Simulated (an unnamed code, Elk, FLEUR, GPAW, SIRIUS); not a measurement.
## Fitting the PBEsol energy curve of Cu

The structure is cubic, space group Fm-3m (No. 225). Conventional cell: a = 3.615 Å, b = 3.615 Å, c = 3.615 Å, α = 90.00°, β = 90.00°, γ = 90.00°. Cu (site symmetry m-3m) is surrounded by 12 Cu at 2.56 Å.

The cell was scaled at fixed shape and fractions and run with Elk, all-electron APW+lo, large basis; PBEsol, k mesh 13 × 13 × 13 on the cell of 1 atom, fermi-dirac occupations of 0.05 eV, no spin polarisation, no spin-orbit coupling. Energies are those that the program minimises, any entropy of the smearing included. For a metal such a mesh isn't converged to the digits shown.

| V (Å³/atom) | energy over the lowest row (meV/atom) |
| --- | --- |
| 11.1018 | 1.90 |
| 11.3380 | 0.00 |
| 11.5742 | 3.27 |
| 11.8104 | ? |
| 12.0466 | 22.69 |
| 12.2828 | 37.91 |
| 12.5190 | 56.22 |

**Question.** Fit the third-order Birch-Murnaghan form, give V0, B0 and B′, and predict the energy left open.

**Answer.** With y = (V0/V)^(2/3), E = E0 + (9 V0 B0/16) [(y - 1)³ B′ + (y - 1)² (6 - 4y)]. Least squares through the rows shown give V0 = 11.3020 Å³/atom, E0 = -0.04 meV, B0 = 168.6 GPa (1 eV/Å³ = 160.218 GPa) and B′ = 4.98, with a largest miss of 0.02 meV. At V = 11.8104 the form with these constants gives 10.98 meV; the run gave 11.00 meV an atom. Other set-ups at this level, from all their volumes (Å³/atom, GPa): FLEUR, all-electron, FLAPW: V0 11.303, B0 168.9; GPAW, PAW data sets generated for this functional: V0 11.463, B0 164.1; the unnamed code, all-electron LAPW, scalar-relativistic: V0 11.307, B0 168.9; SIRIUS, PseudoDojo 0.4.1 PBEsol standard (scalar relativistic): V0 11.293, B0 171.8. Measured volume: 11.81 Å³/atom at 298 K (pmc:10490242, doi:10.3390/nano13172448), so the fit lies -4.3 % from it. Measured modulus: 139 GPa (pmc:10161880, doi:10.1107/S160057752300108X), so the fit lies +21.3 % from it. The runs are for a static lattice.

Wall times, where recorded: PBEsol equation of state in the unnamed code, 35 s on one thread. They ran on various AMD EPYC and Intel Xeon processors. The hosts were shared, so the times are rough. The unnamed code was a development build.
